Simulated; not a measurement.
**V on a Sn site in SnO2**

Computed with DFT PBE, scalar-relativistic, plane waves, PAW. Settings: 420 eV cutoff, 3×3×3 k-mesh, Gaussian smearing of 0.01 eV, collinear spin.

Host crystal, relaxed:

```
Sn O
1.0
     4.82719    0.00000    0.00000
     0.00000    4.82719    0.00000
     0.00000    0.00000    3.23815
Sn O
2 4
Direct
  0.50000 0.50000 0.50000
  0.00000 0.00000 0.00000
  0.19342 0.80658 0.50000
  0.80658 0.19342 0.50000
  0.30658 0.30658 0.00000
  0.69342 0.69342 0.00000
```

Supercell of 24 atoms, rows in host cell vectors: 1 -1 0; 1 1 0; -1 0 2. Atoms relax at the host's cell from a start displaced at random by 0.05 Å near the defect, so other minima may exist. The cell is small, so energies carry finite-size errors of tenths of an eV. The host's Kohn–Sham gap is 0.68 eV. Atoms are taken from and returned to the elements' standard states. Charged cells are corrected for image charges with the computed static dielectric tensor (mean 13.0) and aligned with the host's potential at far atoms (alignment terms reach 0.45 eV; the program doubts the alignment in some charges, where it is up to 0.45 eV). No band-filling term is added, and the Fermi level counts from the host's valence band top.

Starting moments were lost in some runs.

Defect: V on a Sn site set at (0.500, 0.500, 0.500) of the host cell. Before relaxation its nearest neighbours are 6 O at 2.09 Å.

```tsv
charge	E_f at the valence band top (eV)	over the neutral state (eV)	moment (μB)	largest move (Å)	atoms near the site
+1	-2.47	-0.87	0.00	0.24	2 O at 1.77 Å, 1 O at 1.82 Å, 2 O at 2.08 Å, 1 O at 2.24 Å
0	-1.60	0.00	0.93	0.13	1 O at 1.89 Å, 4 O at 1.97 Å, 1 O at 2.17 Å
-1	0.50	2.11	1.93	0.06	6 O at 2.04 Å
```

Among the charges computed the stable one is +1 at the valence band top and stays so across the gap. In charge 0, -1 the extra carrier would gain by moving to a band edge of the host, so it isn't bound in the gap. In charge 0, -1 the cell has partly filled bands: a level of the defect may be part filled, the carrier may sit in the host's bands, or levels may cross between the k points, so transitions that involve it are doubtful. Without the alignment that the program doubts, the level (+1/0) would lie at 0.42 eV, inside the gap, so these runs don't decide whether the defect changes charge there. Fractional moments come from partly filled bands of the small cell.

Run times: 7 of the runs behind this took 4.1 s to 9.1 min of wall time each (median 39 s), on 1 to 4 threads of various Arm Neoverse and Intel Xeon processors (where recorded). Of these: PBE single point (24 atoms), 4.1 s on 4 threads; PBE relaxation (3 runs, 23 to 24 atoms), 2.8 to 9.1 min each on 4 threads. Launch command of the longest: `dft run input.yaml --threads 4 --pin off --max-ram 10240MiB --backend cpu --events-out ev --progress --plain --runs-dir out`. Each time covers all that its run computed. Some machines were shared with other jobs. The program was a development build.
